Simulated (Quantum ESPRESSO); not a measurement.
# MnAu under changes of volume

One of the cells (16.827 Å³/atom); the others are scaled copies at fixed shape and fractional positions:

```
Au Mn
1.0
     3.18872    0.00000    0.00000
     0.00000    3.18872    0.00000
     0.00000    0.00000    3.30986
Au Mn
1 1
Direct
  0.00000 0.00000 0.00000
  0.50000 0.50000 0.50000
```

The cell comes from a database or a generator and needn't be the stable form of this composition.

```yaml
Program: Quantum ESPRESSO 7.5
Functional: LDA
Potentials_or_basis: GBRV 1.5 LDA
Cutoff: 612 eV
Density_cutoff: 4898 eV
k_mesh: 8 × 8 × 8
Occupations: fermi-dirac, width 0.05 eV
Spin: collinear spin, ferromagnetic start
Starting_moments: "[0.0, 4.0] μB"
```

| volume (Å³/atom) | energy over the lowest point (meV/atom) | pressure (GPa) | moment (μB per cell) |
| --- | --- | --- | --- |
| 15.818 | 0.00 | -7.7 | 3.89 |
| 16.154 | 18.35 | -10.0 | 3.92 |
| 16.491 | 41.21 | -12.0 | 3.97 |
| 16.827 | 67.61 | -13.5 | 4.03 |
| 17.164 | 96.92 | -14.8 | 4.08 |
| 17.500 | 128.86 | -16.0 | 4.12 |
| 17.837 | ? | ? | ? |

What does the run at 17.837 Å³/atom give?

Energy over the lowest point 163.31 meV/atom; pressure -17.2 GPa; moment 4.16 μB per cell.

Worked out: A Birch-Murnaghan fit of order 3 (a polynomial in V^(-2/3)) to the other rows has no minimum within the range. It gives 162.80 meV/atom at 17.837 Å³/atom, against the run's 163.31, and -dE/dV = -16.6 GPa, against -17.2. A parabola through the other rows of the moment, of slope 0.162 μB per Å³/atom there, extrapolates to 4.18 μB, against the run's 4.16.

Energies are extrapolated to zero smearing.

Run times: 7 timed runs behind this (LDA single point; inputs of 2 atoms) took 30 to 41 s of wall time each (median 34 s), on 2 MPI ranks of Arm Neoverse V2. Launch command: `OMP_NUM_THREADS=1 mpirun -n 2 pw.x -nk 2 -in pw.in > pw.out`. The hosts were shared with other jobs, which can slow a run.
